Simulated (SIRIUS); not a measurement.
# TiSeS (P1) in SIRIUS: further runs

The runs below take TiSeS through single point, with PBE.

Everything below comes from runs of SIRIUS 7.10.0. Logs are shortened: lines on timing, memory, paths and dates and some standing lists are left out, and cuts for length are marked. The log counts tension as positive stress, the text compression.

### Step 1. The structure

The typed cell holds 3 atoms: a = 3.524 Å, b = 3.528 Å, c = 6.101 Å, α = 89.67°, β = 89.89°, γ = 120.84°.

The cell comes from a database or a generator and needn't be the stable form of this composition.

### Step 2. Single point, PBE

sirius.json reads:

```json
{
  "control": {
    "processing_unit": "cpu",
    "verbosity": 2,
    "num_bands_to_print": 26,
    "print_forces": true,
    "print_stress": true
  },
  "parameters": {
    "electronic_structure_method": "pseudopotential",
    "xc_functionals": ["XC_GGA_X_PBE", "XC_GGA_C_PBE"],
    "gk_cutoff": 9.3,
    "pw_cutoff": 18.6,
    "ngridk": [4, 4, 2],
    "shiftk": [0, 0, 0],
    "smearing": "fermi_dirac",
    "smearing_width": 0.0018374661,
    "num_bands": 26,
    "num_mag_dims": 0,
    "num_dft_iter": 100,
    "energy_tol": 1e-08,
    "density_tol": 1e-06
  },
  "iterative_solver": {
    "type": "davidson",
    "min_tolerance": 1e-09,
    "tolerance_scale": [0.1, 0.25]
  },
  "mixer": {
    "type": "anderson",
    "beta": 0.7,
    "max_history": 8
  },
  "settings": {
    "tol_ne": 1e-10,
    "pseudo_grid_cutoff": 6.5
  },
  "unit_cell": {
    "lattice_vectors": [
      [6.659785677441, -0.050471617919, 0.006448917167],
      [-3.373602534685, 5.749559348575, 0.019213204557],
      [0.011428742348, 0.045915450438, 11.529813972126]
    ],
    "atom_coordinate_units": "lattice",
    "atom_types": ["Ti", "Se", "S"],
    "atom_files": {
      "Ti": "Ti.json",
      "S": "S.json",
      "Se": "Se.json"
    },
    "atoms": {
      "Ti": [
        [0.33414643, 0.66638873, 0.98710478]
      ],
      "Se": [
        [0.66634862, 0.33230617, 0.24375724]
      ],
      "S": [
        [0.99950495, 0.0013051, 0.76913896]
      ]
    }
  }
}
```

Potentials or basis: PseudoDojo 0.4.1 PBE standard (scalar relativistic).

Launch:

```
upf_to_json Ti.upf
upf_to_json S.upf
upf_to_json Se.upf
OMP_NUM_THREADS=1 sirius.scf --input=sirius.json --output=out.json --task=0
```

The log of the run:

```text
[info] SIRIUS version : 7.10.0
[info] number of MPI ranks           : 1
[info] MPI grid                      : 1 1
[info] maximum number of OMP threads : 1
[fft] FFT context for density and potential
[fft] =====================================
[fft]   comm size                             : 1
[fft]   plane wave cutoff                     : 18.6
[fft]   grid size                             : 45 45 72   total : 145800
[fft]   grid limits                           : -22 22   -22 22   -35 36
[fft]   number of G-vectors within the cutoff : 23892
[fft]   local number of G-vectors             : 23892
[fft]   number of G-shells                    : 23892
[fft] FFT context for coarse grid
[fft] =====================================
[fft]   comm size                             : 1
[fft]   plane wave cutoff                     : 18.6
[fft]   grid size                             : 45 45 72   total : 145800
[fft]   grid limits                           : -22 22   -22 22   -35 36
[fft]   number of G-vectors within the cutoff : 23892
[fft]   local number of G-vectors             : 23892
[fft]   number of G-shells                    : 23892
[unit cell] lattice vectors
[unit cell]   a1 :       6.6597856774     -0.0504716179      0.0064489172
[unit cell]   a2 :      -3.3736025347      5.7495593486      0.0192132046
[unit cell]   a3 :       0.0114287423      0.0459154504     11.5298139721
[unit cell] reciprocal lattice vectors
[unit cell]   b1 :       0.9476687932      0.5560632117     -0.0031537851
[unit cell]   b2 :       0.0083233077      1.0977100338     -0.0043796869
[unit cell]   b3 :      -0.0005439251     -0.0021402369      0.5449602057
[unit cell] unit cell volume :       439.51567740 [a.u.^3]
[unit cell] 1/sqrt(omega)    :         0.04769939
[unit cell] MT volume        :         0.00000000 ( 0.00%)
[unit cell] IT volume        :       439.51567740 (100.00%)
[unit cell] number of atom types : 3
[unit cell] type id : 0 symbol : Ti mt_radius :  15.850000 num_atoms : 1
[unit cell] type id : 1 symbol : Se mt_radius :  12.130000 num_atoms : 1
[unit cell] type id : 2 symbol :  S mt_radius :  11.450000 num_atoms : 1
[unit cell] total number of atoms : 3
[unit cell] number of symmetry classes : 3
[unit cell] number of PAW atoms : 0
[unit cell] atom id  type id  class id             position                      vector_field
[unit cell] ------------------------------------------------------------------------------------------
[unit cell]      0        0        0      0.33415   0.66639   0.98710      0.00000   0.00000   0.00000
[unit cell]      1        1        1      0.66635   0.33231   0.24376      0.00000   0.00000   0.00000
[unit cell]      2        2        2      0.99950   0.00131   0.76914      0.00000   0.00000   0.00000
[unit cell] atom id         position (Cartesian, a.u.)
[unit cell] ---------------------------------------------
[unit cell]      0      -0.011506    3.859900   11.396093
[unit cell]      1       3.319456    1.888175    2.821158
[unit cell]      2       6.660876   -0.007628    8.874500
[unit cell] class id : 0 atom id : 0
[unit cell] class id : 1 atom id : 1
[unit cell] class id : 2 atom id : 2
[unit cell] minimum bond length:     4.548175
[unit cell] total number of pseudo wave-functions: 23
[sym] space group number   : 1
[sym] international symbol : P1
[sym] Hall symbol          : P 1
[sym] space group transformation matrix :
[sym]  -0.0000 -1.0000  0.0000
[sym]  -1.0000  1.0000 -0.0000
[sym]   0.0000 -0.0000 -1.0000
[sym] space group origin shift :
[sym]   0.0000  0.0000  0.0000
[sym] number of space group operations  : 1
[sym] number of magnetic group operations : 1
[... 334 lines left out ...]
[find] iteration : 13, RMS : 1.528456595768e-07, energy difference : 2.456650349814e-08
[find] Hartree energy of density residual : 4.310555898546e-11
[find] bands are converged : true
[find] iterative solver converged : true
[find] +------------------------------+
[find] | SCF iteration  14 out of 100|
[find] +------------------------------+
[diagonalize] iterative solver tolerance (occupied, empty): 1e-09 1e-09
[diagonalize] average number of iterations: 1
[diagonalize] Lowest band energies
[diagonalize] ik:    0   -1.819172   -1.436697   -1.436662   -1.435286   -1.434876   -1.434321   -0.945796   -0.945117   -0.944821   -0.205374   -0.153897    0.114621    0.196556    0.199227    0.288299    0.306976    0.310684    0.314687    0.316982    0.334969    0.426428    0.429171    0.510204    0.523464    0.638404    0.649697
[diagonalize] ik:    1   -1.819021   -1.436663   -1.436655   -1.435293   -1.434881   -1.434304   -0.946719   -0.945560   -0.945331   -0.182359   -0.148196    0.143510    0.164397    0.197265    0.202431    0.259011    0.272125    0.315652    0.350761    0.354508    0.414856    0.422306    0.558595    0.585322    0.621025    0.652268
[diagonalize] ik:    2   -1.818868   -1.436655   -1.436622   -1.435299   -1.434885   -1.434287   -0.948528   -0.945940   -0.944995   -0.148502   -0.146636    0.111193    0.160084    0.196202    0.201012    0.214349    0.246908    0.307451    0.349469    0.362608    0.427675    0.432527    0.532405    0.548955    0.587004    0.638716
[diagonalize] ik:    3   -1.819022   -1.436679   -1.436638   -1.435293   -1.434881   -1.434305   -0.946760   -0.945505   -0.945328   -0.182514   -0.148090    0.143191    0.164136    0.197483    0.201706    0.259691    0.272724    0.316107    0.350063    0.354549    0.413992    0.423950    0.558467    0.584845    0.619306    0.652273
[diagonalize] ik:    4   -1.818870   -1.436649   -1.436626   -1.435300   -1.434885   -1.434289   -0.947887   -0.946565   -0.945000   -0.152463   -0.143147    0.139374    0.153131    0.183247    0.189114    0.207886    0.234301    0.332524    0.355771    0.359862    0.393031    0.428869    0.549067    0.617599    0.629530    0.642935
[diagonalize] ...
[diagonalize] ik:   15   -1.818882   -1.436660   -1.436623   -1.435297   -1.434887   -1.434286   -0.947850   -0.946456   -0.945040   -0.150260   -0.146967    0.136844    0.143104    0.184713    0.201303    0.216592    0.235025    0.333657    0.346069    0.354462    0.405511    0.430737    0.562284    0.575965    0.620077    0.634579
[diagonalize] ik:   16   -1.819034   -1.436693   -1.436631   -1.435290   -1.434883   -1.434302   -0.946865   -0.945424   -0.945197   -0.176838   -0.157116    0.148956    0.167188    0.203666    0.203989    0.252977    0.264905    0.313765    0.352663    0.364930    0.398169    0.420854    0.558939    0.585942    0.605416    0.660985
[diagonalize] ik:   17   -1.818871   -1.436670   -1.436605   -1.435300   -1.434885   -1.434289   -0.948548   -0.945877   -0.945005   -0.151728   -0.143050    0.108950    0.141567    0.197075    0.199773    0.248435    0.253695    0.301767    0.349552    0.361657    0.421721    0.442518    0.503082    0.528082    0.569347    0.633406
[diagonalize] ik:   18   -1.818884   -1.436668   -1.436614   -1.435297   -1.434887   -1.434287   -0.947859   -0.946427   -0.945044   -0.150413   -0.146922    0.137015    0.142990    0.184210    0.201608    0.216451    0.234903    0.334366    0.345868    0.354602    0.406017    0.429770    0.561954    0.576769    0.619623    0.635393
[diagonalize] ik:   19   -1.818896   -1.436690   -1.436600   -1.435294   -1.434889   -1.434283   -0.948577   -0.945572   -0.945068   -0.152643   -0.145284    0.108535    0.141028    0.200546    0.201234    0.246347    0.259289    0.300826    0.349241    0.360381    0.423187    0.440395    0.504809    0.529116    0.571571    0.633814
[find] Charges and magnetic moments
[find] --------------------------------------------------------------------------------
[find] total charge          : 34.000000
[find] Energy
[find] --------------------------------------------------------------------------------
[find] valence_eval_sum               :     -21.93206301
[find] <rho|V^{XC}>                   :     -29.76916503
[find] <rho|E^{XC}>                   :     -36.10305270
[find] <mag|B^{XC}>                   :       0.00000000
[find] <rho|V^{H}>                    :     129.11402158
[find] one-electron contribution      :    -121.27691955 (Ha),    -242.55383910 (Ry)
[find] hartree contribution           :      64.55701079
[find] xc contribution                :     -36.10305270
[find] ewald contribution             :     -98.93421996
[find] PAW contribution               :       0.00000000
[find] smearing (-TS)                 :      -0.00051448
[find] SCF correction                 :       0.00000525
[find] Total energy                   :    -191.75717617 (Ha),    -383.51435234 (Ry)
[find] Free energy (E-TS)             :    -191.75769065 (Ha),    -383.51538130 (Ry)
[find] band gap (eV)                  :       0.00000000
[find] Efermi                         :       0.30432332
[find] iteration : 14, RMS : 4.441248152305e-08, energy difference : -7.482015007554e-10
[find] Hartree energy of density residual : 1.157000139012e-12
[find] bands are converged : true
[find] iterative solver converged : true
[find] converged after 15 SCF iterations!
[find] Charges and magnetic moments
[find] --------------------------------------------------------------------------------
[find] total charge          : 34.000000
[find] Energy
[find] --------------------------------------------------------------------------------
[find] valence_eval_sum               :     -21.93206301
[find] <rho|V^{XC}>                   :     -29.76916503
[find] <rho|E^{XC}>                   :     -36.10305270
[find] <mag|B^{XC}>                   :       0.00000000
[find] <rho|V^{H}>                    :     129.11402158
[find] one-electron contribution      :    -121.27691955 (Ha),    -242.55383910 (Ry)
[find] hartree contribution           :      64.55701079
[find] xc contribution                :     -36.10305270
[find] ewald contribution             :     -98.93421996
[find] PAW contribution               :       0.00000000
[find] smearing (-TS)                 :      -0.00051448
[find] SCF correction                 :       0.00000525
[find] Total energy                   :    -191.75717617 (Ha),    -383.51435234 (Ry)
[find] Free energy (E-TS)             :    -191.75769065 (Ha),    -383.51538130 (Ry)
[find] band gap (eV)                  :       0.00000000
[find] Efermi                         :       0.30432332
[ground_state] === stress tensor components [kbar] ===
[ground_state] === stress_kin ===
[ground_state] -47027.452074   -7.713788   13.084369
[ground_state]    -7.713788-47025.990520   -0.591860
[ground_state]    13.084369   -0.591860-47191.450778
[ground_state] === stress_har ===
[ground_state] -22007.562897 -105.764612  138.496301
[ground_state]  -105.764612-21975.831777 -112.289052
[ground_state]   138.496301 -112.289052  769.177745
[ground_state] === stress_ewald ===
[ground_state] 13048.153039 -188.794877  278.403174
[ground_state]  -188.79487713113.124035 -147.840273
[ground_state]   278.403174 -147.84027340064.912629
[ground_state] === stress_vloc ===
[ground_state] 28602.033709  289.190820 -421.871964
[ground_state]   289.19082028493.757424  261.301008
[ground_state]  -421.871964  261.301008-21068.957664
[ground_state] === stress_xc ===
[ground_state] -3953.023949   -0.259854    0.655876
[ground_state]    -0.259854-3952.716114   -0.101208
[ground_state]     0.655876   -0.101208-3950.182828
[ground_state] === stress_core ===
[ground_state] 10244.404572   -0.017099   -0.169822
[ground_state]    -0.01709910244.222443    0.026118
[ground_state]    -0.169822    0.02611810245.133124
[ground_state] === stress_nonloc ===
[ground_state] 21102.399441    6.600470   -2.250014
[ground_state]     6.60047021109.609012    1.059429
[ground_state]    -2.250014    1.05942921101.657029
[ground_state] === stress_us_nl ===
[ground_state] 21102.399441    6.600470   -2.250014
[ground_state]     6.60047021109.609012    1.059429
[ground_state]    -2.250014    1.05942921101.657029
[ground_state] === stress_total ===
[ground_state]     8.951840   -6.758939    6.347920
[ground_state]    -6.758939    6.174504    1.564161
[ground_state]     6.347920    1.564161  -29.710743
[ground_state] ==== total Forces in Ha/bohr =====
[ground_state] atom:    0, force:       0.0001532     -0.0003107     -0.0069000
[ground_state] atom:    1, force:      -0.0017179     -0.0002499      0.0093806
[ground_state] atom:    2, force:       0.0015669      0.0005600     -0.0024773
[ground_state] ==== ultrasoft contribution from Qij =====
[ground_state] atom:    0, force:       0.0000000      0.0000000      0.0000000
[ground_state] atom:    1, force:       0.0000000      0.0000000      0.0000000
[ground_state] atom:    2, force:       0.0000000      0.0000000      0.0000000
[ground_state] ==== non-local contribution from Beta-projector =====
[ground_state] atom:    0, force:       0.0016089     -0.0006052      0.0343713
[ground_state] atom:    1, force:       0.0029744     -0.0008707     -0.2988901
[ground_state] atom:    2, force:       0.0029792      0.0005303      0.0491492
[ground_state] ==== contribution from local potential =====
[ground_state] atom:    0, force:      -0.0406422     -0.0253030      7.3135875
[ground_state] atom:    1, force:       0.1009694      0.0362777    -12.6520886
[ground_state] atom:    2, force:      -0.0675051     -0.0100362      5.5477430
[ground_state] ==== contribution from core density =====
[ground_state] atom:    0, force:      -0.0000854      0.0000316     -0.0013902
[ground_state] atom:    1, force:      -0.0000692     -0.0000070      0.0079843
[ground_state] atom:    2, force:      -0.0002281     -0.0000178     -0.0004575
[ground_state] ==== Ewald forces from ions =====
[ground_state] atom:    0, force:       0.0392719      0.0255659     -7.3534678
[ground_state] atom:    1, force:      -0.1055927     -0.0356497     12.9523801
[ground_state] atom:    2, force:       0.0663208      0.0100837     -5.5989124
[~DFT_ground_state] local op. applied: 21126
[~DFT_ground_state] evp. work count: 3434.82
[~DFT_ground_state] number of iterative solver steps: 1557
```

It took 2.2 min on 1 thread of Arm Neoverse V1, shared host; peak memory 0.5 GiB.

Results:

```yaml
Free_energy: -5217.9926 eV
Pressure: 0.5 GPa
Largest_force: 0.491 eV/Å
Band_gap_on_the_k_mesh: none (metal or under the smearing width)
```

Forces on the atoms (eV/Å):
```
Ti   0.008 -0.016 -0.355
Se  -0.088 -0.013  0.482
S    0.081  0.029 -0.127
```

Caveat: the k mesh is coarse (spacing up to 0.52 Å⁻¹), so the values aren't converged.

[end of part 1 of 3]
